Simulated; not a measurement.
Runs of the program on NbMoW. Symmetry: Fmm2, No. 42, orthorhombic system. The conventional cell has a = 3.209 Å, b = 4.546 Å, c = 13.616 Å, α = 90.00°, β = 90.00°, γ = 90.00°. W (site symmetry mm2) is surrounded by 2 Mo at 2.70 Å and 4 W at 2.78 Å and 2 Nb at 2.82 Å. Around Mo (site symmetry mm2) lie 2 W at 2.70 Å and 4 Mo at 2.78 Å and 2 Nb at 2.81 Å. Nb (site symmetry mm2) has 4 Nb at 2.78 Å and 2 Mo at 2.81 Å and 2 W at 2.82 Å as nearest neighbours. The cell comes from a database or a generator and needn't be the stable form of this composition.

```tsv
task	level	cutoff (eV)	basis error allowed	pressure (GPa)	largest force (eV/Å)
band structure	r2SCAN	253	0.002 eV/atom	(a)	0.16
band structure	PBEsol	253	0.002 eV/atom	-7.1	0.17
band structure	LDA	253	0.002 eV/atom	-11.7	0.14
single point	PBEsol	275	0.001 eV/atom	-7.1	0.17
```

Alike in all rows: potentials or basis all-electron LAPW, scalar-relativistic; no spin polarisation; cell as given; k mesh 10 × 10 × 10; smearing fermi-dirac 0.05 eV.

Q: Fill in the values left out.

A: (a) -2.3.

Not every run made on this cell is shown here.

Time and hardware: 4 timed runs behind this (inputs of 3 atoms) took 81 s to 2.2 min of wall time each, on 2 threads of Arm Neoverse V2 or Intel Xeon 6975P-C (Granite Rapids). The hosts were shared with other jobs. The program was a development build.
